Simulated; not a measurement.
Crystal: SrNi2As2.

```xyz
5
Lattice="-2.0366 2.0366 5.4956 2.0366 -2.0366 5.4956 2.0366 2.0366 -5.4956" Properties=species:S:1:pos:R:3 pbc="T T T"
Sr    0.0000    0.0000    0.0000
As    0.0000    0.0000    3.8989
As    0.0000    0.0000    7.0923
Ni    2.0366    0.0000    2.7478
Ni    0.0000    2.0366    2.7478
```

The cell is a database's computed one.

- Program: an electronic-structure code
- Task: single point
- Functional: PBE
- Potentials or basis: built-in PAW
- Cutoff: 420 eV (not typed: the program's choice for these potentials)
- k mesh: 9 × 9 × 9
- Occupations: fermi-dirac, width 0.05 eV
- Spin: collinear spin, ferromagnetic start
- Starting moments: [0.0, 0.0, 0.0, 1.0, 1.0] μB

On this cell: pressure 2.4 GPa; largest force 0.353 eV/Å; net moment 0.00 μB per cell; band gap on the k mesh none (metal or under the smearing width).

The same run follows on a disturbed copy (atoms moved at random, drawn with an rms of 0.05 Å):

```
Sr As Ni
1.0
    -2.03663    2.03663    5.49560
     2.03663   -2.03663    5.49560
     2.03663    2.03663   -5.49560
Sr As Ni
1 2 2
Direct
  0.00248 0.00278 0.99928
  0.36167 0.36726 0.02122
  0.63639 0.63803 0.98920
  0.24668 0.74022 0.48326
  0.75043 0.24634 0.49755
```

What does the disturbed cell give?

The energy (extrapolated to zero smearing) moves by +9.6 meV/atom; pressure 2.4 GPa; largest force 1.075 eV/Å; net moment 0.00 μB per cell; band gap on the k mesh none (metal or under the smearing width).

Forces on the atoms (eV/Å):
```
Sr   0.037  0.006 -0.124
As  -0.890 -0.245  0.550
As   0.083  0.073 -0.100
Ni   0.802 -0.056 -0.281
Ni  -0.032  0.222 -0.046
```

Stress tensor (GPa, compression positive):
```
 3.48 -0.04 -1.49
-0.04  2.56 -0.46
-1.49 -0.46  1.27
```

Caveats: the starting moments weren't kept.

Run times: of two timed runs behind this (PBE single point; inputs of 5 atoms), the shorter needed 9.2 s of wall time and the longer 79 s, on 2 threads of AMD EPYC 9B45 (Zen 5). Launch command: `dft run input.yaml --threads 2 --pin off --max-ram 5120MiB --backend cpu --events-out ev --progress --plain --runs-dir out`. The hosts were shared, so the times are rough. The program was a development build.
